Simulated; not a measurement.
# O vacancy in ZrO2

These are results of DFT PBEsol, scalar-relativistic, plane waves, PAW, not measurements. Run with 420 eV cutoff, 2×2×2 k-mesh, shifted by half a step, Gaussian smearing of 0.01 eV, collinear spin in charge +1 alone.

Host crystal, relaxed:

```
Zr O
1.0
     5.12822    0.00000   -0.00739
     0.00000    5.21127    0.00000
    -0.87703    0.00000    5.22230
Zr O
4 8
Direct
  0.72281 0.95676 0.79061
  0.72281 0.54324 0.29061
  0.27719 0.45676 0.70939
  0.27719 0.04324 0.20939
  0.07003 0.16343 0.84124
  0.07003 0.33657 0.34124
  0.55139 0.25773 0.02034
  0.44861 0.75773 0.47966
  0.55139 0.24227 0.52034
  0.44861 0.74227 0.97966
  0.92997 0.66343 0.65876
  0.92997 0.83657 0.15876
```

Supercell of 48 atoms, rows in host cell vectors: -1 -1 -1; 1 -1 1; -1 1 1. Atoms relax at the host's cell, keeping the symmetry that the supercell leaves at the site. The cell is small, so energies carry finite-size errors of tenths of an eV. The host's Kohn–Sham gap is 3.59 eV. Atoms are taken from and returned to the elements' standard states. Charged cells are corrected for image charges with the computed static dielectric tensor (mean 20.5) and aligned with the host's potential at far atoms (alignment terms reach 0.47 eV; the program doubts the alignment in some charges, where it is up to 0.47 eV). No band-filling term is added, and the Fermi level counts from the host's valence band top.

Defect: O vacancy at (0.551, 0.258, 0.020) of the host cell.

What is the formation energy of the neutral defect?

6.15 eV.

Does the neutral defect carry a moment, and how do its surroundings relax?

The neutral run had no spin polarisation, so a moment wasn't tested. The nearest neighbours before are 1 Zr at 2.15 Å, 1 Zr at 2.17 Å, 1 Zr at 2.23 Å, 1 Zr at 2.25 Å, 1 O at 2.54 Å; after relaxation the atoms near the site are 2 Zr at 2.16 Å, 1 Zr at 2.24 Å, 1 Zr at 2.27 Å, 1 O at 2.51 Å, 1 O at 2.52 Å, 1 O at 2.59 Å, 1 O at 2.60 Å, 1 O at 2.72 Å; the largest move is 0.08 Å.

Charges +2, +1, 0 were computed. Which is stable where in the gap?

Among the charges computed the stable one is +2 at the valence band top, changing to +1 at 2.29 eV, changing to 0 at 2.55 eV. Other sites of the defect weren't tried. Levels between neighbouring charges: (+2/+1) 2.29 eV, (+1/0) 2.55 eV.

Cost: 4 runs of about 46 core-minutes in all, on Arm Neoverse V2 (shared hosts).